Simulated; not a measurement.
OF2 (Pnma) from a database structure at its r2SCAN+rVV10 geometry, run in a PAW code at 3 levels of theory. No spin polarisation and no zero-point or thermal motion.

The r2SCAN input:
```yaml
crystal:
  lattice:
    - [9.5705638361, 0.0, 0.0]
    - [0.0, 3.0867866687, 0.0]
    - [0.0, 0.0, 5.3179469323]
  atoms:
    - { symbol: O, position: [0.379232052, 0.25, 0.9201727459] }
    - { symbol: O, position: [0.879232052, 0.25, 0.5798272541] }
    - { symbol: O, position: [0.620767948, 0.75, 0.0798272541] }
    - { symbol: O, position: [0.120767948, 0.75, 0.4201727459] }
    - { symbol: F, position: [0.9529067568, 0.25, 0.8080791898] }
    - { symbol: F, position: [0.4529067568, 0.25, 0.6919208102] }
    - { symbol: F, position: [0.0470932432, 0.75, 0.1919208102] }
    - { symbol: F, position: [0.5470932432, 0.75, 0.3080791898] }
    - { symbol: F, position: [0.2388223852, 0.25, 0.8452784055] }
    - { symbol: F, position: [0.7388223852, 0.25, 0.6547215945] }
    - { symbol: F, position: [0.7611776148, 0.75, 0.1547215945] }
    - { symbol: F, position: [0.2611776148, 0.75, 0.3452784055] }
kpoints:
  mp_grid: { grid: [4, 8, 6] }
  band_path:
    path:
      - [0.0, 0.0, 0.0]
      - [0.5, 0.0, 0.0]
      - [0.5, 0.5, 0.0]
      - [0.0, 0.5, 0.0]
      - [0.0, 0.0, 0.5]
      - [0.5, 0.0, 0.5]
      - [0.5, 0.5, 0.5]
      - [0.0, 0.5, 0.5]
      - [0.0, 0.0, 0.489583]
      - [0.0, 0.0, 0.45]
    npoints: 1
hamiltonian:
  xc: r2scan
scf:
  occupations: { method: fixed }
  n_extra_bands: 7
output:
  forces: true
  stress: true
  eigenvalues: true
  write_density: true
  write_potential: true
  elf: true
  volumetric_format: npy
```

Main results, then, where recorded, the levels near the gap in eV from the Fermi energy (columns number the bands from 0), one row a point of the path (Γ, X, S, Y, Z, U, R, T, Γ–Z (0.98), Γ–Z (0.90)):
```
Crystal: 12 atoms, lattice volume = 157.104 Å³
Symmetry: 8 space group operations
Space group: Pnma (ITA 62)
```
```
Basis set: ecut = 500 eV, 3999 PW (Γ)
Bands: 47, of which v1, the nominal top of the filled ones, is band 40 counted from 1 (39 counted from 0)
k-points: 60 of 192
Free energy (F): -8718.544812 eV
Fermi energy:    -0.737171 eV
--- Forces (eV/Å), atoms counted from 1 ---
  atom   1  O     -0.01635      0.00000    -0.03979
  atom   2  O     -0.01635      0.00000      0.03979
  atom   3  O       0.01635      0.00000      0.03979
  atom   4  O       0.01635      0.00000    -0.03979
  atom   5  F     -0.01380      0.00000    -0.02738
  atom   6  F     -0.01380      0.00000      0.02738
  atom   7  F       0.01380      0.00000      0.02738
  atom   8  F       0.01380      0.00000    -0.02738
  atom   9  F       0.02920      0.00000      0.01045
  atom  10  F       0.02920      0.00000    -0.01045
  atom  11  F     -0.02920      0.00000    -0.01045
  atom  12  F     -0.02920      0.00000      0.01045
--- Stress (GPa, compression-positive) ---
        0.606461       0.000000       0.000000
        0.000000       0.826894       0.000000
        0.000000       0.000000       0.651478
  P = ⅓ Tr σ = 0.6949 GPa (6.949 kbar)
```
```tsv
band_37	band_38	band_39	band_40	band_41	band_42
-0.191	-0.103	0.000	3.632	3.747	3.776
-0.202	-0.045	-0.045	3.675	3.675	4.032
-0.669	-0.669	-0.669	3.984	3.984	3.984
-0.691	-0.649	-0.649	3.803	3.803	4.179
-0.139	-0.095	-0.095	3.399	3.399	4.068
-0.127	-0.107	-0.107	3.582	3.582	3.835
-0.696	-0.696	-0.696	3.965	3.965	3.965
-0.766	-0.628	-0.628	3.808	3.808	4.136
-0.138	-0.098	-0.092	3.399	3.400	4.057
-0.135	-0.108	-0.081	3.404	3.407	4.018
```

With r2SCAN the valence top lies at Γ and the conduction bottom at Z, 3.40 eV higher; the smallest vertical gap, at Γ–Z (0.90 of the way from Γ), is 3.48 eV.

Question: Another run on the same cell gave
```
Basis set: ecut = 420 eV, 3061 PW (Γ)
Bands: 47, of which v1, the nominal top of the filled ones, is band 40 counted from 1 (39 counted from 0)
k-points: 24 of 48
hybrid outer 1: dexx = +6.102e-2 eV, tail = 2.69e-4 eV
hybrid outer 2: dexx = +2.171e-5 eV, tail = 1.88e-7 eV, Δε = 3.15e-3 eV, ΔF = 1.65e-2 eV/Å
hybrid outer 3: dexx = +6.626e-9 eV, tail = 5.68e-9 eV, Δε = 8.24e-5 eV, ΔF = 3.10e-4 eV/Å
Free energy (F): -8699.529587 eV
Fermi energy:    -1.978185 eV
--- Forces (eV/Å), atoms counted from 1 ---
  atom   1  O     -0.39424      0.00000    -0.97339
  atom   2  O     -0.39424      0.00000      0.97339
  atom   3  O       0.39424      0.00000      0.97339
  atom   4  O       0.39424      0.00000    -0.97339
  atom   5  F     -0.51633      0.00000    -0.76431
  atom   6  F     -0.51633      0.00000      0.76431
  atom   7  F       0.51633      0.00000      0.76431
  atom   8  F       0.51633      0.00000    -0.76431
  atom   9  F       0.88167      0.00000      0.20824
  atom  10  F       0.88167      0.00000    -0.20824
  atom  11  F     -0.88167      0.00000    -0.20824
  atom  12  F     -0.88167      0.00000      0.20824
--- Stress (GPa, compression-positive) ---
       -3.867504       0.000000       0.000000
        0.000000       2.416580       0.000000
        0.000000       0.000000      -1.696629
  P = ⅓ Tr σ = -1.0492 GPa (-10.492 kbar)
```
```tsv
band_37	band_38	band_39	band_40	band_41	band_42
-0.198	-0.106	0.000	5.843	5.959	6.010
-0.211	-0.047	-0.047	5.885	5.885	6.275
-0.683	-0.683	-0.683	6.245	6.245	6.245
-0.705	-0.662	-0.662	6.047	6.047	6.468
-0.143	-0.100	-0.100	5.542	5.542	6.329
-0.131	-0.111	-0.111	5.742	5.742	6.055
-0.708	-0.708	-0.708	6.220	6.220	6.220
-0.777	-0.641	-0.641	6.046	6.046	6.417
-0.142	-0.103	-0.097	5.543	5.543	6.317
-0.140	-0.113	-0.085	5.549	5.550	6.271
```
Which level of theory gave it?

Answer: It is HSE06, judged by the exchange loop and the size of the gap (a near hybrid could fit too), on 2×6×4; the blocks that differ from the first input, but for the band path:
```yaml
kpoints:
  mp_grid: { grid: [2, 6, 4] }
hamiltonian:
  xc: hse06
```
With HSE06 the valence top lies at Γ and the conduction bottom at Z, 5.54 eV higher; the smallest vertical gap, at Γ–Z (0.90 of the way from Γ), is 5.63 eV. The mean pressure at these positions is -1.0 GPa, compression counted positive. The stress of a hybrid is loosely converged here.

Question: In the first input these blocks are replaced (the band path and keys that only write files left aside):
```yaml
kpoints:
  mp_grid: { grid: [2, 6, 4] }
hamiltonian:
  xc: pbe0
```
What comes out?

Answer:
```
Basis set: ecut = 420 eV, 3061 PW (Γ)
Bands: 47, of which v1, the nominal top of the filled ones, is band 40 counted from 1 (39 counted from 0)
k-points: 24 of 48
Exchange kernel: α = 0.2500, full range, Wigner–Seitz truncation, v(0) = 13156.8178 eV·Å³, q-mesh 2×6×4
hybrid outer 1: dexx = +8.079e-2 eV, tail = 3.51e-4 eV
hybrid outer 2: dexx = +1.602e-5 eV, tail = 2.32e-7 eV, Δε = 3.87e-3 eV, ΔF = 1.94e-2 eV/Å
hybrid outer 3: dexx = +1.124e-8 eV, tail = 8.64e-9 eV, Δε = 9.32e-5 eV, ΔF = 3.86e-4 eV/Å
Free energy (F): -8700.687003 eV
Fermi energy:    -2.395247 eV
--- Forces (eV/Å), atoms counted from 1 ---
  atom   1  O     -0.39159      0.00000    -0.96720
  atom   2  O     -0.39159      0.00000      0.96720
  atom   3  O       0.39159      0.00000      0.96720
  atom   4  O       0.39159      0.00000    -0.96720
  atom   5  F     -0.51682      0.00000    -0.76192
  atom   6  F     -0.51682      0.00000      0.76192
  atom   7  F       0.51682      0.00000      0.76192
  atom   8  F       0.51682      0.00000    -0.76192
  atom   9  F       0.87899      0.00000      0.20591
  atom  10  F       0.87899      0.00000    -0.20591
  atom  11  F     -0.87899      0.00000    -0.20591
  atom  12  F     -0.87899      0.00000      0.20591
--- Stress (GPa, compression-positive) ---
       -3.819365       0.000000       0.000000
        0.000000       2.433067       0.000000
        0.000000       0.000000      -1.651348
  P = ⅓ Tr σ = -1.0125 GPa (-10.125 kbar)
```
```tsv
band_37	band_38	band_39	band_40	band_41	band_42
-0.198	-0.107	0.000	6.655	6.772	6.822
-0.211	-0.047	-0.047	6.698	6.698	7.088
-0.685	-0.685	-0.685	7.059	7.059	7.059
-0.707	-0.664	-0.664	6.859	6.859	7.283
-0.143	-0.100	-0.100	6.351	6.351	7.144
-0.132	-0.112	-0.112	6.552	6.552	6.868
-0.710	-0.710	-0.710	7.034	7.034	7.034
-0.779	-0.642	-0.642	6.859	6.859	7.232
-0.142	-0.103	-0.097	6.351	6.351	7.132
-0.140	-0.113	-0.085	6.358	6.358	7.086
```
The PBE0 gap is indirect, 6.35 eV (Γ to Z), below the direct gap of 6.44 eV at Γ–Z (0.90 of the way from Γ). With the atoms held, the mean pressure is -1.0 GPa (compression positive). The stress of a hybrid is loosely converged here.

The hybrids run on coarser meshes, which limits their stresses and small splittings of levels.

Totals of different functionals can't be compared.

Time and hardware: 6 timed runs behind this (inputs of 12 atoms) took 9.1 to 60 s of wall time each (median 45 s), on one NVIDIA H100 GPU, with 2 threads of AMD EPYC 7R13 (Zen 3). For example: r2SCAN single point, 9.1 s; PBE band structure, 11 s; r2SCAN+rVV10 relaxation, 34 s; PBE0 single point, 56 s; HSE06 single point, 60 s. Each time covers all that its run computed. The hosts were shared, and the program was a development build.
